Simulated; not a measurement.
How MnRh answers to pressure

```cif
data_structure
_symmetry_space_group_name_H-M 'Pm-3m'
_symmetry_Int_Tables_number 221
_cell_length_a 3.0440
_cell_length_b 3.0440
_cell_length_c 3.0440
_cell_angle_alpha 90.000
_cell_angle_beta 90.000
_cell_angle_gamma 90.000
_cell_volume 28.21
loop_
_atom_site_label
_atom_site_type_symbol
_atom_site_symmetry_multiplicity
_atom_site_Wyckoff_symbol
_atom_site_fract_x
_atom_site_fract_y
_atom_site_fract_z
_atom_site_occupancy
Mn1 Mn 1 a 0.00000 0.00000 0.00000 1
Rh1 Rh 1 b 0.50000 0.50000 0.50000 1
```

The runs use the primitive cell with vectors (3.044, 0.000, 0.000), (0.000, 3.044, 0.000), (0.000, 0.000, 3.044) Å, to which the k mesh refers.

The cell is COD entry 1522186, as deposited and not checked against the literature; nothing was relaxed.

The magnetic state is the one reached from the start moments; no search over orders was made, so it needn't be the ground state.

All numbers below come from DFT, PBE, all-electron LAPW, scalar-relativistic.

Sampling and basis: a Γ-centred 11×11×11 k mesh, Fermi–Dirac smearing of 0.03 eV, basis error target 0.25 meV/atom, spin-polarised from start moments Mn1 4 μB.

The cell is scaled evenly with fractional coordinates held.

```tsv
V/V(cell)	P (GPa)	cell moment (μB)
0.9405	10.39	4.040
0.9700	3.57	4.048
1.0000	-2.19	4.056
1.0300	-7.01	4.066
```

Problem. From the rows at 0.9700 and 1.0300, what is the bulk modulus at the cell's volume?

Solution. B = −ΔP/Δln V = −[(-7.01) − (3.57)]/0.06002 = 176.3 GPa.

Problem. How does the moment scale with volume?

Solution. dln M/dln V = ln(4.066/4.048)/0.06002 = 0.07: the moment hardly moves, as with a saturated or integer moment.

Problem. Predict the row at V/V(cell) = 1.0600. How far is a linear estimate of P off?

Solution. P = -10.87 GPa, moment 4.098 μB. The linear estimate P(cell) − B ln(V/V(cell)) = -12.46 GPa misses by 1.59 GPa, since the modulus falls on expansion.

Run times: 5 timed runs behind this (inputs of 2 atoms) took 33 to 42 s of wall time each (median 39 s), on one thread (processor not recorded). The program was a development build.
